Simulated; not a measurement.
Input and command of a calculation (plane waves; scalar-relativistic PAW potentials unless the input names others):

```yaml
crystal:
  lattice:
    - [-3.2822171156, 3.2822804676, -0.0204273637]
    - [0.0406633805, 0.0, -6.5336891095]
    - [-3.2777285523, -6.5600721957, -0.0203994284]
  atoms:
    - { symbol: Bi, position: [0.9998491488, 0.75, 0.4999244364] }
    - { symbol: Bi, position: [0.3331824821, 0.75, 0.166591103] }
    - { symbol: Bi, position: [0.6665158154, 0.75, 0.8332577697] }
    - { symbol: Bi, position: [0.3334841846, 0.25, 0.1667422303] }
    - { symbol: Bi, position: [0.6668175179, 0.25, 0.833408897] }
    - { symbol: Bi, position: [0.0001508512, 0.25, 0.5000755636] }
basis:
  ecutwfc: 420
kpoints:
  mp_grid: { grid: [8, 6, 8] }
hamiltonian:
  xc: pbe
scf:
  occupations: { method: gaussian, width: 0.1 }
  max_iter: 100
output:
  forces: true
  eigenvalues: true
  stress: true
accuracy: 2.5
```

```bash
dft run input.yaml --threads 1 --pin off --max-ram 2560MiB --backend cpu --events-out ev --progress --plain --runs-dir out
```

Question: What is wrong with this input?

Answer: The program refuses it, because of a value of the wrong type (accuracy: not typed → 2.5). Without that key it is accepted.

Abridged log:
```
Error: YAML parse error: error: line 26 column 1: unknown variant `2.5`, expected one of low, medium, high
  --> <input>:26:1
   |
24 |   eigenvalues: true
25 |   stress: true
26 | accuracy: 2.5
   | ^ unknown variant `2.5`, expected one of low, medium, high
```